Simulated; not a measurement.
The geometry is COD entry 1523302, unchecked; take it as a test cell. The listed cell was then made from it by scaling, straining or moving an atom.

LiPt: DFT, r2SCAN, all-electron LAPW, scalar-relativistic.

The relaxation starts from this cell:

```
CELL_PARAMETERS angstrom
2.72800 0.00000 0.00000
-1.36400 2.36252 0.00000
0.00000 0.00000 4.22600
ATOMIC_POSITIONS crystal
Li 0.00295 0.99803 0.49423
Pt 0.66346 0.32570 0.99937
```

Output:

```
The last accepted step is kept in <dir> (removed where the run ends without a failure and the disk answers)
LAPW: plane waves up to 8.902 Å⁻¹, error target 1.0e-3 eV per atom; small_component_spin mean_spin; Li in spheres of 1.208 Å, 3 of its electrons in bands, Dirac shells []; Pt in spheres of 1.323 Å, 42 of its electrons in bands, Dirac shells []
Engine: dft
Pseudopotentials: kind: all_electron
Pseudopotential: Li, LAPW, valence charge 3, Koelling and Harmon's equation, gaussian nucleus
Pseudopotential: Pt, LAPW, valence charge 42, Koelling and Harmon's equation, gaussian nucleus
Functional definition: r2SCAN
  parameter k0 = 0.174
  parameter k1 = 0.065
  parameter a1 = 4.9479
  exchange = r2scan_x(k0 = k0, k1 = k1, a1 = a1)
  correlation = r2scan_c
Crystal: 2 atoms, lattice volume = 27.236 Å³
Basis set: ecut = 301.9212055165263 eV, 311 PW (Γ), exchange–correlation at level 3
Bands: 27, of which v1, the nominal top of the filled ones, is band 23 counted from 1 (22 counted from 0)
Symmetry: 1 space group operations
Space group: P1 (ITA 1), of the structure as read, at distance tolerance 3.0e-5 Å
k-points: 203 of 405 (time reversal used)
Non-local potential: Li, projectors of the file, none
Non-local potential: Pt, projectors of the file, none
Initial density: superposition of atomic densities (chi_scale 0.1, normalization cell, long waves kept (reshape's long-wave potential 0.00 eV rms))
Initial wavefunctions: plane waves of lowest kinetic energy (no species holds an atomic orbital)
Functional: x = r2scan, c = r2scan; τ floored in thin density (d = 2e-4 eV/Å³)
iter 1 solved again at ethr=1.29e-3 eV; its pass at ethr=1.00e-1 eV (dr2=5.83e-1 eV) is discarded
SCF iter   1: F=—  HF=-501221.953067 eV  |F-HF|=—  |Δ(HF+E_count)|=         —  Δρ=3.85e-2  dr2=5.83e-1  dr2_τ=4.63e0  ethr=1.29e-3  ⟨swp⟩=2.1  Hψ=35167  notcnv=0
preconditioner: auto → LDOS  [metal: Δε(μ)=0.003 eV  Ē_g=11.056 eV  σ=0.050 eV  W_gap=0.02  n_scr=8 (ndim 8)  ℏωp=23.6 eV  f_vac=0.108  D(μ)=1.45/eV (n_scr^D=22)  β→1.0]
iter 2 solved again at ethr=3.26e-5 eV; its pass at ethr=1.29e-3 eV (dr2=1.47e-2 eV) is discarded
SCF iter   2: F=—  HF=-501221.551435 eV  |F-HF|=—  |Δ(HF+E_count)|=   4.02e-1  Δρ=9.26e-3  dr2=1.47e-2  dr2_τ=8.20e0  ethr=3.26e-5  ⟨swp⟩=2.0  Hψ=28784  notcnv=0
SCF iter   3: F=—  HF=-501221.613654 eV  |F-HF|=—  |Δ(HF+E_count)|=   6.22e-2  Δρ=6.83e-3  dr2=1.14e-2  dr2_τ=2.03e0  ethr=3.26e-5  ⟨swp⟩=3.0  Hψ=18448  notcnv=0
SCF iter   4: F=—  HF=-501221.587326 eV  |F-HF|=—  |Δ(HF+E_count)|=         —  Δρ=3.16e-3  dr2=3.05e-3  dr2_τ=3.05e-2  ethr=2.53e-5  ⟨swp⟩=2.1  Hψ=16586  notcnv=0
the basis was enlarged: its passes take 3.8 MiB over the memory plan, 1 of 1 planned eigensolver slots
SCF iter   5: F=—  HF=-501221.584119 eV  |F-HF|=—  |Δ(HF+E_count)|=   3.21e-3  Δρ=9.36e-4  dr2=4.28e-4  dr2_τ=1.13e-2  ethr=6.78e-6  ⟨swp⟩=2.0  Hψ=15760  notcnv=0
SCF iter   6: F=—  HF=-501221.583934 eV  |F-HF|=—  |Δ(HF+E_count)|=   1.85e-4  Δρ=1.84e-4  dr2=2.15e-5  dr2_τ=2.42e-5  ethr=9.50e-7  ⟨swp⟩=2.8  Hψ=15940  notcnv=0
SCF iter   7: F=-501221.583938 eV  HF=-501221.583940 eV  |F-HF|=1.79e-6  |Δ(HF+E_count)|=   6.47e-6  Δρ=6.00e-5  dr2=2.03e-6  dr2_τ=1.12e-6  ethr=4.77e-8  ⟨swp⟩=3.0  Hψ=16649  notcnv=0
SCF 1 converged in 7 iterations: F = -501221.583938 eV  dr2 = 2.03e-6
relax step   1: F+E_penalty+E_count = -501221.58393839 eV  Δ(F+E_penalty+E_count) = +0.000e0 eV  max|allowed force component| = 9.626e-2 eV/Å  Δτ_max = 0.0000 Å  (7 SCF iters, dr2 threshold 2.50e-6 eV, accepted)
Initial density: handed on by an earlier stage of this run
Initial wavefunctions: those handed on with the density
iter 1 solved again at ethr=1.47e-5 eV; its pass at ethr=1.00e-1 eV (dr2=6.64e-3 eV) is discarded
SCF iter   1: F=—  HF=-501221.586933 eV  |F-HF|=—  |Δ(HF+E_count)|=         —  Δρ=2.56e-3  dr2=6.73e-3  dr2_τ=5.23e-5  ethr=1.47e-5  ⟨swp⟩=3.0  Hψ=24858  notcnv=0
preconditioner: auto → LDOS  [metal: Δε(μ)=0.001 eV  Ē_g=11.593 eV  σ=0.050 eV  W_gap=0.01  n_scr=8 (ndim 8)  ℏωp=23.6 eV  f_vac=0.145  D(μ)=0.66/eV (n_scr^D=2)  β→1.0]
SCF iter   2: F=—  HF=-501221.585933 eV  |F-HF|=—  |Δ(HF+E_count)|=   1.00e-3  Δρ=2.64e-3  dr2=4.14e-3  dr2_τ=2.54e-4  ethr=1.47e-5  ⟨swp⟩=3.0  Hψ=17494  notcnv=0
iter 3 solved again at ethr=7.23e-8 eV; its pass at ethr=9.21e-6 eV (dr2=3.25e-5 eV) is discarded
SCF iter   3: F=—  HF=-501221.585013 eV  |F-HF|=—  |Δ(HF+E_count)|=   9.19e-4  Δρ=3.04e-4  dr2=3.31e-5  dr2_τ=2.61e-6  ethr=7.23e-8  ⟨swp⟩=2.6  Hψ=27514  notcnv=0
SCF iter   4: F=—  HF=-501221.585048 eV  |F-HF|=—  |Δ(HF+E_count)|=   3.48e-5  Δρ=1.01e-4  dr2=1.83e-6  dr2_τ=1.49e-6  ethr=7.23e-8  ⟨swp⟩=3.0  Hψ=16224  notcnv=0
SCF iter   5: F=—  HF=-501221.585052 eV  |F-HF|=—  |Δ(HF+E_count)|=   4.05e-6  Δρ=1.74e-5  dr2=6.05e-8  dr2_τ=1.14e-6  ethr=4.07e-9  ⟨swp⟩=3.0  Hψ=16869  notcnv=0
SCF iter   6: F=—  HF=-501221.585052 eV  |F-HF|=—  |Δ(HF+E_count)|=   2.11e-7  Δρ=5.17e-6  dr2=6.26e-9  dr2_τ=2.24e-6  ethr=1.34e-10  ⟨swp⟩=3.0  Hψ=17001  notcnv=0
SCF iter   7: F=-501221.585052 eV  HF=-501221.585052 eV  |F-HF|=3.49e-9  |Δ(HF+E_count)|=   2.85e-9  Δρ=2.73e-6  dr2=1.04e-9  dr2_τ=1.10e-8  ethr=1.39e-11  ⟨swp⟩=3.0  Hψ=16771  notcnv=0
SCF 2 converged in 7 iterations: F = -501221.585052 eV  dr2 = 1.04e-9
relax step   2: F+E_penalty+E_count = -501221.58505220 eV  Δ(F+E_penalty+E_count) = -1.114e-3 eV  max|allowed force component| = 5.668e-3 eV/Å  Δτ_max = 0.0118 Å  (7 SCF iters, dr2 threshold 5.79e-7 eV, accepted)
iter 1 solved again at ethr=2.26e-12 eV; its pass at ethr=1.00e-1 eV (dr2=1.02e-9 eV) is discarded
SCF iter   1: F=—  HF=-501221.585052 eV  |F-HF|=—  |Δ(HF+E_count)|=         —  Δρ=2.64e-6  dr2=1.02e-9  dr2_τ=1.11e-8  ethr=4.26e-12 (applied; sched 2.26e-12)  ⟨swp⟩=3.0  Hψ=23887  notcnv=0
preconditioner: auto → LDOS  [metal: Δε(μ)=0.012 eV  Ē_g=11.582 eV  σ=0.050 eV  W_gap=0.06  n_scr=8 (ndim 8)  ℏωp=23.6 eV  f_vac=0.145  D(μ)=0.66/eV (n_scr^D=2)  β→1.0]
SCF iter   2: F=-501221.585052 eV  HF=-501221.585052 eV  |F-HF|=6.98e-10  |Δ(HF+E_count)|=   2.24e-7  Δρ=7.93e-7  dr2=1.60e-10  dr2_τ=2.29e-8  ethr=5.75e-12 (applied; sched 2.26e-12)  ⟨swp⟩=3.0  Hψ=17336  notcnv=0
SCF 3 converged in 2 iterations: F = -501221.585052 eV  dr2 = 1.60e-10
relax step   3: F+E_penalty+E_count = -501221.58505220 eV  Δ(F+E_penalty+E_count) = +1.863e-9 eV  max|allowed force component| = 5.668e-3 eV/Å  Δτ_max = 0.0000 Å  (2 SCF iters, accepted)
SCF converged after 2 iterations
the last check of whether an eigenvalue changes by more than its tolerance under the output density was not made (final_scf_spared)
Free energy (F): -501221.585052 eV
Harris-Foulkes:  -501221.585052 eV  (|F-HF|=6.98e-10)
Internal energy: -501221.580015 eV  (E = F + TS)
E sigma→0 (E₀):  -501221.582533 eV
Entropy (-TS):   -0.005038 eV (-2.519 meV/atom)
Fermi energy:    17.117604 eV
--- Per-component energies (eV) ---
  E_band       = -3918.201662
  E_kinetic    = 569076.309258
  E_xc         = -9806.161104
  E_electrostatic = -1060491.728168  (all electrons and nuclei)
  E_smearing   = -0.005038  (= −TS)
  E_closure    = 0.000000  (closes the sum)
  Σ components = -501221.585052   (vs F -501221.585052, Δ=0.00e0)
  Basis errors (estimates in eV, not in F): energy 2.3e-4 per atom: plane waves 1.9e-4 (1.3e-4 summed), levels above the bands 9.6e-75, relativity 1.1e-6, radial functions 4.4e-5, core shells 5.8e-7; eigenvalues (radial functions only) 1.0e-6; not estimated: angular momenta, meshes, grids; target (lapw.basis_error) 1.0e-3; muffin-tin radii Li 1.208 Å, Pt 1.323 Å
--- Forces (eV/Å), atoms counted from 1 ---
  atom   1  Li    -0.00389758    -0.00566756    -0.00081869
  atom   2  Pt     0.00389760     0.00566762     0.00082522
  max |Σ_I F_I| component: 6.53e-6 eV/Å
--- Stress (GPa, compression-positive) ---
        0.576362       0.044268       0.000027
        0.044268       0.444301       0.000039
        0.000027       0.000039      -1.285239
  P = ⅓ Tr σ = -0.0882 GPa (-0.882 kbar)
--- Relaxed structure (3 steps of the walk, 3 accepted, 0 SCFs on fresh bases) ---
  F+E_penalty+E_count = -501221.58505220 eV   max|allowed force component| = 5.668e-3 eV/Å
  atoms:
    - { symbol: Li, position: [0.0012438652348399505, -0.0035366030777435812, 0.4968235796195908] }
    - { symbol: Pt, position: [0.6651638114651602, 0.3272624363777436, -0.003221109619590713] }
```

Spin polarisation is left out, and whether a magnetic state lies lower isn't shown here.

The run behind this (2 atoms in its input) took 2 min of wall time on one thread of Intel Xeon Platinum 8488C (Sapphire Rapids), with a peak memory of 0.74 GiB. Launch command: `dft run input.yaml --threads 1 --pin off --max-ram 2048MiB --backend cpu --events-out ev --progress --plain --runs-dir out`. The host was shared, so the time is rough. The program was a development build.
